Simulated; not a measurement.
## Cs2AgBiBr6: experiment and calculation

**What was measured.**

From “Lead‐Free Halide Double Perovskite Cs2AgBiBr6 with Decreased Band Gap”, 2020, pmc:7496408, for a bulk crystal of Cs2AgBiBr6: lattice constant a 11.2695 Å.

“Highly ordered lead-free double perovskite halides by design”, 2020, arxiv:2006.15818 reports, for a bulk crystal of Cs2AgBiBr6 at 300 K: band gap 2.12 eV (indirect).

The runs below are set against these values where they give the same quantity.

All numbers below come from DFT PBEsol, scalar-relativistic, plane waves, PAW.

Cutoff 420 eV; k points 4×4×4 on the computed 10-atom cell (Γ-centred); Gaussian smearing, width 0.02 eV; no spin polarisation.

Relaxed structure, symmetry kept:

```cif
data_structure
_symmetry_space_group_name_H-M 'Fm-3m'
_symmetry_Int_Tables_number 225
_cell_length_a 11.1874
_cell_length_b 11.1874
_cell_length_c 11.1874
_cell_angle_alpha 90.000
_cell_angle_beta 90.000
_cell_angle_gamma 90.000
_cell_volume 1400.18
loop_
_atom_site_label
_atom_site_type_symbol
_atom_site_symmetry_multiplicity
_atom_site_Wyckoff_symbol
_atom_site_fract_x
_atom_site_fract_y
_atom_site_fract_z
_atom_site_occupancy
Cs1 Cs 8 c 0.25000 0.75000 0.75000 1
Ag1 Ag 4 b 0.50000 0.00000 0.00000 1
Bi1 Bi 4 a 0.00000 0.00000 0.00000 1
Br1 Br 24 e 0.50000 0.75391 0.00000 1
```

| Quantity | Value |
| --- | --- |
| Space group | Fm-3m (No. 225) |
| Volume per atom | 35.00 Å³ |
| Formation energy from the elements' standard states (Br, Hg as crystals; uncorrected) | -1.124 eV/atom |
| Kohn–Sham band gap | 1.09 eV, indirect from X to L |
| Löwdin character of the top 1 eV of the valence band | Br 4p 62 %, Ag 4d 27 % |
| Löwdin character of the lowest 1 eV of the conduction band | Bi 6p 49 %, Br 4p 19 %, Ag 5s 18 %, Br 4s 8 %, unprojected 5 % |
| Electron masses at the edge by Cartesian direction of the standard setting (m_e; degenerate bands sorted by energy; no spin-orbit coupling) | x: 0.28; y: 0.28; z: 0.28 |
| Hole masses at the edge by Cartesian direction of the standard setting (m_e; degenerate bands sorted by energy; no spin-orbit coupling) | x: 0.17; y: 0.69; z: 0.69 |
| Bulk modulus | 26.6 GPa |
| Its pressure derivative | 5.7 |
| Bader charges (e) | Cs (2 in the cell) 0.86, Ag (1 in the cell) 0.47, Bi (1 in the cell) 1.34, Br (6 in the cell) -0.59 |

Spin-orbit coupling is left out, which matters for the bands of heavy elements.

A measured lattice constant a of Cs2AgBiBr6 is 11.2695 Å (the paper above); the calculated 11.187 Å misses it by -0.7 %. 2 values of this kind are on record (11.25 to 11.2695 Å); this one was drawn at random. The calculation is for 0 K without zero-point motion. A measured band gap of Cs2AgBiBr6 is 2.12 eV (indirect; 300 K; the paper above); the calculated 1.09 eV misses it by -1.03 eV. 2 values of this kind are on record (2.1 to 2.12 eV); this one was drawn at random. Kohn–Sham gaps of semilocal functionals fall short of measured ones as a rule; spin-orbit coupling, left out here, would usually lower the calculated gap of a compound with heavy elements.

Cost: 8 runs of about 6.6 core-minutes in all, on Arm Neoverse V2 (shared hosts).